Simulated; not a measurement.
# Two inputs for KSiH3

This input was run with an electronic-structure code:

```yaml
crystal:
  lattice:
    - [8.77103648, 0.0, 0.0]
    - [0.0, 5.30126752, 0.0]
    - [0.0, 0.0, 6.87685656]
  atoms:
    - { symbol: K, position: [0.68570441, 0.25, 0.35093464] }
    - { symbol: K, position: [0.31429559, 0.75, 0.64906536] }
    - { symbol: K, position: [0.81429559, 0.75, 0.85093464] }
    - { symbol: K, position: [0.18570441, 0.25, 0.14906536] }
    - { symbol: Si, position: [0.54583818, 0.25, 0.84889653] }
    - { symbol: Si, position: [0.45416182, 0.75, 0.15110347] }
    - { symbol: Si, position: [0.95416182, 0.75, 0.34889653] }
    - { symbol: Si, position: [0.04583818, 0.25, 0.65110347] }
    - { symbol: H, position: [0.41930957, 0.96097519, 0.2992591] }
    - { symbol: H, position: [0.58069043, 0.46097519, 0.7007409] }
    - { symbol: H, position: [0.08069043, 0.03902481, 0.7992591] }
    - { symbol: H, position: [0.91930957, 0.53902481, 0.2007409] }
    - { symbol: H, position: [0.58069043, 0.03902481, 0.7007409] }
    - { symbol: H, position: [0.41930957, 0.53902481, 0.2992591] }
    - { symbol: H, position: [0.91930957, 0.96097519, 0.2007409] }
    - { symbol: H, position: [0.08069043, 0.46097519, 0.7992591] }
    - { symbol: H, position: [0.87486865, 0.25, 0.69554579] }
    - { symbol: H, position: [0.12513135, 0.75, 0.30445421] }
    - { symbol: H, position: [0.62513135, 0.75, 0.19554579] }
    - { symbol: H, position: [0.37486865, 0.25, 0.80445421] }
kpoints:
  mp_grid: { grid: [4, 6, 5] }
scf:
  occupations: { method: fermi_dirac, width: 0.05 }
  mixing: { algorithm: anderson, beta: 0.5 }
hamiltonian:
  xc: pbesol
  pseudopotentials: { kind: paw }
output:
  forces: true
  stress: true
  populations: true
  efg:
    quadrupole_moments_barn: { K: 0.0603, H: 0.00285783 }
    contact_densities: true
  write_density: true
  write_potential: true
  elf: true
  volumetric_format: npy
```

It converged. Of its output the block on the nuclei alone is shown, without the SCF iterations, energies, forces and stress (one atom of each set):

```
--- PAW observables at the nuclei: V_zz in 10²¹ V/m², potentials from the cell's mean, atoms counted from 1 ---
  atom   1  K  V_zz =    -0.382154   η = 0.2145   by run symmetry: allowed   C_q = -0.5572 MHz
            electrostatic potential = -2061.226737 V   contact ρ = 34665.557234 e/Å³
  atom   5  Si V_zz =    -5.737839   η = 0.1172   by run symmetry: allowed
            electrostatic potential = -1354.792093 V   contact ρ = 12764.275876 e/Å³
  atom   9  H  V_zz =    +1.178252   η = 0.0718   by run symmetry: allowed   C_q = +0.0814 MHz
            electrostatic potential = -37.426806 V   contact ρ = 2.853905 e/Å³
  atom  17  H  V_zz =    +1.239222   η = 0.0930   by run symmetry: allowed   C_q = +0.0856 MHz
            electrostatic potential = -37.350867 V   contact ρ = 2.839520 e/Å³
```

(1) Can these gradients be trusted, and how do they compare with a run on standard settings?

Answers

(1) As results of these settings, within the limits told below. Against the standard input the change is `hamiltonian.xc`: pbe → pbesol; `scf.mixing.algorithm`: not typed → anderson; `scf.mixing.beta`: not typed → 0.5. A site carries the number of its first atom; V_zz in 10²¹ V/m².

```json
{"site": "K", "atom": "1", "V_zz standard": "-0.38", "η standard": "0.29", "V_zz here": "-0.38", "η here": "0.21"}
{"site": "Si", "atom": "5", "V_zz standard": "-6.10", "η standard": "0.11", "V_zz here": "-5.74", "η here": "0.12"}
{"site": "H9", "atom": "9", "V_zz standard": "1.17", "η standard": "0.07", "V_zz here": "1.18", "η here": "0.07"}
{"site": "H17", "atom": "17", "V_zz standard": "1.23", "η standard": "0.10", "V_zz here": "1.24", "η here": "0.09"}
```

The largest change of V_zz is on Si, from -6.10 to -5.74. In per cent, |V_zz| changes by -6 on Si, +1 on H (all sites that start above 0.5). SCF iterations: 6 and 7.

On the reference run: The largest force is 0.3 eV/Å, so the atoms aren't at the calculated equilibrium and relaxing them would move these values.

Of two timed runs behind this (inputs of 20 atoms), the shorter took 37 s of wall time and the longer 41 s, on one thread of Arm Neoverse V2. Launch command: `dft run input.yaml --threads 1 --pin off --max-ram 2560MiB --backend cpu --events-out ev --progress --plain --runs-dir out`. The hosts were shared, so the times are rough. The program was a development build.
